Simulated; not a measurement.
## SiS2 with Br replacing S: gradients before and after relaxing the atoms

Start: a supercell of SiS2 (space group P2_1/c) built from a computed structure from the Materials Project (it need not be an observed phase), with all atoms left at the host's positions.

```cif
data_structure
_symmetry_space_group_name_H-M 'P 1'
_symmetry_Int_Tables_number 1
_cell_length_a 9.8854
_cell_length_b 7.5807
_cell_length_c 10.2186
_cell_angle_alpha 65.534
_cell_angle_beta 57.707
_cell_angle_gamma 70.200
_cell_volume 582.29
loop_
_atom_site_label
_atom_site_type_symbol
_atom_site_fract_x
_atom_site_fract_y
_atom_site_fract_z
_atom_site_occupancy
Si1 Si 0.43025 0.18232 0.93428 1
Si2 Si 0.93025 0.68232 0.43428 1
Si3 Si 0.43428 0.45315 0.43025 1
Si4 Si 0.93428 0.95315 0.93025 1
Si5 Si 0.06975 0.31768 0.56572 1
Si6 Si 0.56975 0.81768 0.06572 1
Si7 Si 0.06572 0.04685 0.06975 1
Si8 Si 0.56572 0.54685 0.56975 1
Br9 Br 0.44811 0.06627 0.15511 1
S10 S 0.94811 0.56627 0.65511 1
S11 S 0.15511 0.83051 0.94811 1
S12 S 0.65511 0.33051 0.44811 1
S13 S 0.05189 0.43373 0.34489 1
S14 S 0.55189 0.93373 0.84489 1
S15 S 0.34489 0.66949 0.55189 1
S16 S 0.84489 0.16949 0.05189 1
S17 S 0.19417 0.29000 0.95227 1
S18 S 0.69417 0.79000 0.45227 1
S19 S 0.95227 0.06357 0.69417 1
S20 S 0.45227 0.56357 0.19417 1
S21 S 0.30583 0.21000 0.54773 1
S22 S 0.80583 0.71000 0.04773 1
S23 S 0.54773 0.43643 0.80583 1
S24 S 0.04773 0.93643 0.30583 1
```

Sites (sets of like atoms) are named by element and the number of their first atom in this list.

Computed with an electronic-structure code: DFT, PBE, plane waves and PAW, scalar-relativistic, 420 eV cutoff, Γ-centred 3×3×3 k-points, Fermi–Dirac smearing 0.01 eV, cell charge +1.

The largest force at the start is 5.2 eV/Å. Relaxing the ions at fixed cell moves them by 0.179 Å at most (atom 6, Si) and 0.070 Å rms. End positions:

```
CELL_PARAMETERS angstrom
-1.42981 7.94686 5.70307
4.99417 0.00000 5.70307
6.42398 7.94686 0.00000
ATOMIC_POSITIONS crystal
Si 0.42880 0.19538 0.91797
Si 0.93053 0.68473 0.43521
Si 0.43278 0.44829 0.43596
Si 0.93899 0.95453 0.92450
Si 0.06802 0.31697 0.56559
Si 0.58032 0.79526 0.06054
Si 0.06388 0.04392 0.07153
Si 0.56752 0.55250 0.56663
Br 0.44222 0.06908 0.16983
S 0.94825 0.56552 0.65752
S 0.15821 0.82772 0.94748
S 0.65681 0.32911 0.44963
S 0.05012 0.43604 0.34326
S 0.55312 0.93486 0.84438
S 0.34217 0.66994 0.55449
S 0.84493 0.17168 0.04803
S 0.19005 0.29588 0.95199
S 0.69256 0.79834 0.45323
S 0.95189 0.05933 0.69062
S 0.44425 0.56194 0.19787
S 0.30611 0.20360 0.54814
S 0.80959 0.70400 0.05240
S 0.55103 0.43960 0.80638
S 0.04785 0.94177 0.30683
```

```
site  atom  moved (Å)                  first shell before                   first shell after  V_zz before (10²¹ V/m²)  η before
 Si1     1      0.160  3 S at 2.13–2.14 Å, 1 Br at 2.14 Å  3 S at 2.10–2.14 Å, 1 Br at 2.41 Å                     3.94      0.08
 Si2     2      0.025                  4 S at 2.13–2.14 Å                  4 S at 2.15–2.16 Å                     0.66      0.79
 Si3     3      0.051                  4 S at 2.13–2.14 Å                  4 S at 2.14–2.17 Å                     0.61      0.93
 Si4     4      0.051                  4 S at 2.13–2.14 Å                  4 S at 2.13–2.18 Å                     0.78      0.92
 Si6     6      0.179  3 S at 2.13–2.14 Å, 1 Br at 2.13 Å  3 S at 2.10–2.14 Å, 1 Br at 2.41 Å                     3.39      0.29
  Br     9      0.138      2 Si at 2.13–2.14 Å, angle 81°           2 Si at 2.41 Å, angle 78°                    -34.3      0.42
 S14    14      0.015      2 Si at 2.13–2.14 Å, angle 81°           2 Si at 2.14 Å, angle 90°                   -14.35      0.25
 S17    17      0.049     2 Si at 2.13–2.14 Å, angle 108°     2 Si at 2.10–2.18 Å, angle 109°                   -13.99      0.77
 S20    20      0.070     2 Si at 2.13–2.14 Å, angle 108°     2 Si at 2.11–2.17 Å, angle 108°                   -14.43      0.76
 S22    22      0.068     2 Si at 2.13–2.14 Å, angle 108°     2 Si at 2.10–2.18 Å, angle 109°                   -14.63      0.70
```

Question: How do the gradients change?

Answer: 

```json
{"site": "Si1", "atom": "1", "V_zz after": "6.43", "η after": "0.08", "change of V_zz": "+2.49"}
{"site": "Si2", "atom": "2", "V_zz after": "0.68", "η after": "0.66", "change of V_zz": "+0.02"}
{"site": "Si3", "atom": "3", "V_zz after": "-0.95", "η after": "0.93", "change of V_zz": "–"}
{"site": "Si4", "atom": "4", "V_zz after": "1.39", "η after": "0.83", "change of V_zz": "+0.61"}
{"site": "Si6", "atom": "6", "V_zz after": "5.92", "η after": "0.22", "change of V_zz": "+2.53"}
{"site": "Br", "atom": "9", "V_zz after": "-39.5", "η after": "0.11", "change of V_zz": "-5.17"}
{"site": "S14", "atom": "14", "V_zz after": "-15.29", "η after": "0.59", "change of V_zz": "-0.94"}
{"site": "S17", "atom": "17", "V_zz after": "-13.33", "η after": "0.79", "change of V_zz": "+0.66"}
{"site": "S20", "atom": "20", "V_zz after": "-13.97", "η after": "0.77", "change of V_zz": "+0.46"}
{"site": "S22", "atom": "22", "V_zz after": "-14.04", "η after": "0.76", "change of V_zz": "+0.59"}
```

The largest change of V_zz along a kept axis is on Br, from -34.3 to -39.5. In per cent, |V_zz| changes by +3 to +77 on Si, +15 on Br, -5 to +7 on S (all sites that start above 0.5, bar those whose gradient vanishes or changes sign or whose main axis turns by over 40°). Where |V_zz| stays above 0.1 and the axes keep their order, η moves most on S14, from 0.25 to 0.59. On Si1 V_xx and V_yy change places (or their axes turn by over 50°), so the two values of η hide a larger change. On Si3 the largest principal value lies along another axis in the second run, so the two V_zz can't be compared directly. The table leaves out 14 of the 24 sites, with |V_zz| up to 15.30; their tensors move by 1.96 at most along any direction. The statements above cover all sites. The host's own positions weren't relaxed first, so part of the change far from the defect can be the host's relaxation.

The defect repeats with the cell of 24 atoms, so it feels its images: sites between two images don't show the values beside a lone defect, and zeros or small values of η there can come from the images' arrangement. S and Si carry a gradient in the pure host already, so the values there aren't the defect's effect alone. A uniform background compensates the cell's charge.
Before: The neighbours have not yet relaxed around the defect (largest force 5.2 eV/Å), so the values at and beside it are those of a strained start, not of the defect in a real crystal.

Of two timed runs behind this (inputs of 24 atoms), the shorter needed 86 s of wall time and the longer 4.3 min, on one thread of Intel Xeon Platinum 8488C (Sapphire Rapids). Launch command: `dft run input.yaml --threads 1 --pin off --max-ram 3072MiB --backend cpu --events-out ev --progress --plain --runs-dir out`. The machines were shared, so the times are rough. The program was a development build.
